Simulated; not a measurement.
Input and command of a calculation (plane waves; scalar-relativistic PAW potentials unless the input names others):

```yaml
crystal:
  lattice:
    - [5.194904041, -5.194904041, -5.194904041]
    - [-5.194904041, 5.194904041, -5.194904041]
    - [5.194904041, 5.194904041, 5.194904041]
  atoms:
    - { symbol: Sr, position: [0.7312037542, 0.25, 0.4812037542], spin: 0.143 }
    - { symbol: Sr, position: [0.7312037542, -0.0187962458, 0.75], spin: 0.143 }
    - { symbol: Sr, position: [0.5, 0.5, 0.5] }
    - { symbol: Sr, position: [0.75, 0.75, 0.0] }
    - { symbol: Sr, position: [0.5, 0.25, 0.75] }
    - { symbol: Sr, position: [0.75, 0.5, 0.25] }
    - { symbol: Sr, position: [0.5, 0.0, 0.0] }
    - { symbol: Sr, position: [0.25, 0.75, 0.5] }
    - { symbol: Sr, position: [0.2687962458, 0.5187962458, 0.75], spin: 0.143 }
    - { symbol: Sr, position: [0.5, 0.75, 0.25] }
    - { symbol: Sr, position: [0.0, -0.0187962458, 0.4812037542], spin: 0.143 }
    - { symbol: Sr, position: [0.2687962458, 0.25, 0.0187962458], spin: 0.143 }
    - { symbol: Sr, position: [0.25, 0.0, 0.25] }
    - { symbol: Sr, position: [0.0, 0.75, 0.75] }
    - { symbol: Sr, position: [0.0, 0.5187962458, 0.0187962458], spin: 0.143 }
    - { symbol: Sr, position: [0.0, 0.25, 0.25] }
    - { symbol: Se, position: [0.0, 0.25, 0.75], spin: 0.143 }
    - { symbol: O, position: [0.0, -0.0037982448, 0.0037982448] }
    - { symbol: O, position: [0.7462017552, 0.5037982448, 0.75] }
    - { symbol: O, position: [0.0, 0.75, 0.25] }
    - { symbol: O, position: [0.7462017552, 0.25, 0.0037982448] }
    - { symbol: O, position: [0.0, 0.5037982448, 0.4962017552] }
    - { symbol: O, position: [0.7462017552, -0.0037982448, 0.2424035104] }
    - { symbol: O, position: [0.5, 0.75, 0.75] }
    - { symbol: O, position: [0.5075964896, 0.5037982448, 0.0037982448] }
    - { symbol: O, position: [0.7462017552, 0.7424035104, 0.4962017552] }
    - { symbol: O, position: [0.2537982448, -0.0037982448, 0.75] }
    - { symbol: O, position: [0.5, 0.25, 0.25] }
    - { symbol: O, position: [0.4924035104, -0.0037982448, 0.4962017552] }
    - { symbol: O, position: [0.2537982448, 0.7575964896, 0.0037982448] }
    - { symbol: O, position: [0.2537982448, 0.5037982448, 0.2575964896] }
    - { symbol: O, position: [0.2537982448, 0.25, 0.4962017552] }
  host:
    lattice:
      - [0.0, 2.5974520205, 2.5974520205]
      - [2.5974520205, 0.0, 2.5974520205]
      - [2.5974520205, 2.5974520205, 0.0]
    atoms:
      - { symbol: Sr, position: [0.5, 0.5, 0.5] }
      - { symbol: O, position: [0.0, 0.0, 0.0] }
total_charge: -1
basis:
  ecutwfc: 420
  xc_grid: 2
kpoints:
  mp_grid: { grid: [1, 1, 1], shift: [0.5, 0.5, 0.5] }
hamiltonian:
  xc: pbe
scf:
  occupations: { method: gaussian, width: 0.01 }
  max_iter: 80
output:
  forces: true
  eigenvalues: true
magnetization:
  spin_polarized: true
```

```bash
dft run input.yaml --threads 4 --pin off --max-ram 6144MiB --backend cpu --events-out ev --progress --plain --runs-dir out
```

Abridged log:
```
Basis set: ecut = 420 eV, 10889 PW (Γ), exchange–correlation on 128×128×128 points (8 copies of the dense FFT grid, shifted against one another)
Bands: 167, of which v1, the nominal top of the filled ones, is band 134 counted from 1 (133 counted from 0)
Symmetry: 48 space group operations
k-points: 1
SCF iter   1: F=—  HF=-70727.966472 eV  |F-HF|=—  |Δ(HF+E_count)|=         —  Δρ=4.43e-2 (↑4.43e-2 ↓4.43e-2) dr2=3.75e1  dr2_m=5.83e-2  M=1.000 μB ∫|m|=1.094 μB  β_m=0.30  ethr=3.10e-3  ⟨swp⟩=9.5  Hψ=1702  notcnv=0  defer=8
spin=Collinear: Resta preconditioning applied to the charge; magnetization (m = ρ↑ − ρ↓) channel mixes plain (no charge-response kernel on spin).
SCF iter   2: F=—  HF=-70720.955147 eV  |F-HF|=—  |Δ(HF+E_count)|=    7.01e0  Δρ=1.55e-2 (↑1.51e-2 ↓1.55e-2) dr2=5.45e0  dr2_m=2.92e-2  M=1.000 μB ∫|m|=1.076 μB  β_m=0.30  ethr=3.10e-3  ⟨swp⟩=3.0  Hψ=545  notcnv=0  defer=46
SCF iter   3: F=—  HF=-70720.456140 eV  |F-HF|=—  |Δ(HF+E_count)|=   4.99e-1  Δρ=9.60e-3 (↑9.30e-3 ↓9.60e-3) dr2=2.33e0  dr2_m=1.49e-2  M=1.000 μB ∫|m|=1.099 μB  β_m=0.30  ethr=2.04e-3  ⟨swp⟩=3.0  Hψ=410  notcnv=0  defer=46
SCF iter   4: F=—  HF=-70720.496040 eV  |F-HF|=—  |Δ(HF+E_count)|=   3.99e-2  Δρ=3.42e-3 (↑3.42e-3 ↓3.17e-3) dr2=1.68e-1  dr2_m=7.83e-3  M=1.000 μB ∫|m|=1.117 μB  β_m=0.30  ethr=8.74e-4  ⟨swp⟩=3.0  Hψ=571  notcnv=0  defer=46
SCF iter   5: F=—  HF=-70720.564305 eV  |F-HF|=—  |Δ(HF+E_count)|=   6.83e-2  Δρ=1.98e-3 (↑1.98e-3 ↓1.71e-3) dr2=3.98e-2  dr2_m=4.13e-3  M=1.000 μB ∫|m|=1.141 μB  β_m=0.30  ethr=6.28e-5  ⟨swp⟩=3.0  Hψ=423  notcnv=0  defer=46
SCF iter   6: F=—  HF=-70720.590157 eV  |F-HF|=—  |Δ(HF+E_count)|=   2.59e-2  Δρ=7.89e-4 (↑7.69e-4 ↓7.89e-4) dr2=2.18e-3  dr2_m=2.20e-3  M=1.000 μB ∫|m|=1.160 μB  β_m=0.30  ethr=1.49e-5  ⟨swp⟩=3.5  Hψ=612  notcnv=0  defer=51
SCF iter   7: F=—  HF=-70720.593818 eV  |F-HF|=—  |Δ(HF+E_count)|=   3.66e-3  Δρ=5.94e-4 (↑4.85e-4 ↓5.94e-4) dr2=7.02e-4  dr2_m=1.18e-3  M=1.000 μB ∫|m|=1.177 μB  β_m=0.30  ethr=8.16e-7  ⟨swp⟩=2.0  Hψ=615  notcnv=0  defer=51
Mixer restart at iter 7: flushing history
spin-set hold released at iteration 7 (site moments contracting): the magnetisation degrees of freedom join the quasi-Newton model from the next iteration; the mixer history was flushed
SCF iter   8: F=—  HF=-70720.595186 eV  |F-HF|=—  |Δ(HF+E_count)|=   1.37e-3  Δρ=4.31e-4 (↑3.68e-4 ↓4.31e-4) dr2=3.71e-4  dr2_m=6.47e-4  M=1.000 μB ∫|m|=1.191 μB  β_m=0.65  ethr=2.63e-7  ⟨swp⟩=2.0  Hψ=388  notcnv=0  defer=51
SCF iter   9: F=—  HF=-70720.597207 eV  |F-HF|=—  |Δ(HF+E_count)|=   2.02e-3  Δρ=1.39e-4 (↑4.07e-5 ↓1.39e-4) dr2=1.35e-4  dr2_m=1.98e-5  M=1.000 μB ∫|m|=1.235 μB  β_m=0.59  ethr=1.39e-7  ⟨swp⟩=2.5  Hψ=620  notcnv=0  defer=51
SCF iter  10: F=—  HF=-70720.597206 eV  |F-HF|=—  |Δ(HF+E_count)|=   1.41e-6  Δρ=5.57e-5 (↑5.57e-5 ↓3.98e-5) dr2=7.38e-6  dr2_m=1.02e-5  M=1.000 μB ∫|m|=1.240 μB  β_m=0.79  ethr=5.05e-8  ⟨swp⟩=2.0  Hψ=503  notcnv=0  defer=51
SCF iter  11: F=—  HF=-70720.595642 eV  |F-HF|=—  |Δ(HF+E_count)|=   1.56e-3  Δρ=8.99e-6 (↑7.69e-6 ↓8.99e-6) dr2=5.18e-7  dr2_m=2.62e-7  M=1.000 μB ∫|m|=1.246 μB  β_m=0.80  ethr=2.76e-9  ⟨swp⟩=2.0  Hψ=552  notcnv=0  defer=51
SCF iter  12: F=—  HF=-70720.595642 eV  |F-HF|=—  |Δ(HF+E_count)|=   4.59e-7  Δρ=3.99e-6 (↑3.99e-6 ↓3.97e-6) dr2=2.91e-7  dr2_m=6.31e-9  M=1.000 μB ∫|m|=1.247 μB  β_m=0.66  ethr=3.75e-11  ⟨swp⟩=23.5  Hψ=2683  notcnv=0
SCF iter  13: F=-70720.595642 eV  HF=-70720.595642 eV  |F-HF|=8.00e-10  |Δ(HF+E_count)|=   8.80e-8  Δρ=1.25e-6 (↑9.75e-7 ↓1.25e-6) dr2=1.38e-8  dr2_m=2.84e-9  M=1.000 μB ∫|m|=1.247 μB  ethr=3.75e-11  ⟨swp⟩=3.0  Hψ=1035  notcnv=0
SCF 1 converged in 13 iterations: F = -70720.595642 eV  dr2 = 1.38e-8
SCF converged after 13 iterations
Magnetization: 1.0000 μB (134.0000 up, 133.0000 down)
Absolute magnetization: 1.2446 μB (∫|ρ↑−ρ↓|, with the PAW one-centre terms)
Spin contamination: 0.0013 ħ² per cell (⟨S²⟩ above its minimum at these occupations)
Per-site moments (μB) at R_I (Å): [(0.01916412, 0.99089208), (0.01916412, 0.99089208), (0.02271148, 1.05529601), (0.02271148, 1.05529601), (0.00064427, 1.07169624), (0.02271148, 1.05529601), (0.02271148, 1.05529601), (0.02271148, 1.05529601), (0.01916412, 0.99089208), (0.00064427, 1.07169624), (0.01916412, 0.99089208), (0.01916412, 0.99089208), (0.02271148, 1.05529601), (0.00064427, 1.07169624), (0.01916412, 0.99089208), (0.00064427, 1.07169624), (0.00063495, 1.15200583), (-0.00430688, 1.05529601), (-0.00430688, 1.05529601), (-0.00981229, 0.99089208), (-0.00430688, 1.05529601), (-0.00430688, 1 ...
Free energy (F): -70720.595642 eV
Harris-Foulkes:  -70720.595642 eV  (|F-HF|=8.00e-10)
Internal energy: -70720.587929 eV  (E = F + TS)
E sigma→0 (E₀):  -70720.591786 eV
Entropy (-TS):   -0.007713 eV (-0.241 meV/atom)
Fermi energy:    12.031827 eV
--- Forces (eV/Å), atoms counted from 1 ---
  atom   1  Sr     0.02894371     0.00000000     0.00000000
  atom   2  Sr     0.00000000     0.00000000    -0.02894371
  atom   3  Sr     0.00000000     0.00000000     0.00000000
  atom   4  Sr     0.00000000     0.00000000     0.00000000
  atom   5  Sr     0.00000000     0.00000000     0.00000000
  atom   6  Sr     0.00000000     0.00000000     0.00000000
  atom   7  Sr     0.00000000     0.00000000     0.00000000
  atom   8  Sr     0.00000000     0.00000000     0.00000000
  atom   9  Sr     0.00000000     0.00000000     0.02894371
  atom  10  Sr     0.00000000     0.00000000     0.00000000
  atom  11  Sr     0.00000000     0.02894371     0.00000000
  atom  12  Sr    -0.02894371     0.00000000     0.00000000
  atom  13  Sr     0.00000000     0.00000000     0.00000000
  atom  14  Sr     0.00000000     0.00000000     0.00000000
  atom  15  Sr     0.00000000    -0.02894371     0.00000000
  atom  16  Sr     0.00000000     0.00000000     0.00000000
  atom  17  Se     0.00000000     0.00000000     0.00000000
  atom  18  O     -0.00076206     0.00000000    -0.00076206
  atom  19  O      0.00076206    -0.00076206     0.00000000
  atom  20  O      0.00000000     0.00000000     0.00000000
  atom  21  O      0.00000000    -0.00076206    -0.00076206
  atom  22  O      0.00076206     0.00000000     0.00076206
  atom  23  O      0.00076206     0.00076206     0.00000000
  atom  24  O      0.00000000     0.00000000     0.00000000
  atom  25  O     -0.00076206     0.00000000     0.00076206
  atom  26  O      0.00000000     0.00076206    -0.00076206
  atom  27  O     -0.00076206     0.00076206     0.00000000
  atom  28  O      0.00000000     0.00000000     0.00000000
  atom  29  O      0.00076206     0.00000000    -0.00076206
  atom  30  O      0.00000000    -0.00076206     0.00076206
  atom  31  O     -0.00076206    -0.00076206     0.00000000
  atom  32  O      0.00000000     0.00076206     0.00076206
```

What should be changed?

The fault is one k-point for a small cell (kpoints.mp_grid.grid: [2, 2, 2] → [1, 1, 1], the first being the value of the sound run). Setting it back cures it. The run converged all the same, with an energy at zero smearing 79.36 meV/atom above the reference's, largest force 0.029 eV/Å, no gap on the mesh, so convergence alone doesn't show that an input is right. A reference run on usual settings, whose relaxation ended at this geometry, converged, and the end of its own relaxation has largest force 0.001 eV/Å, no gap on the mesh.

Time and hardware: 3 timed runs behind this (inputs of 32 atoms) needed 7.4 to 57 s of wall time each, on 4 threads of Arm Neoverse N1 (where recorded). For example: PBE single point, 7.4 s; PBE relaxation, 57 s. This isn't a like-for-like benchmark. Some machines were shared, so the times are rough. The program was a development build.
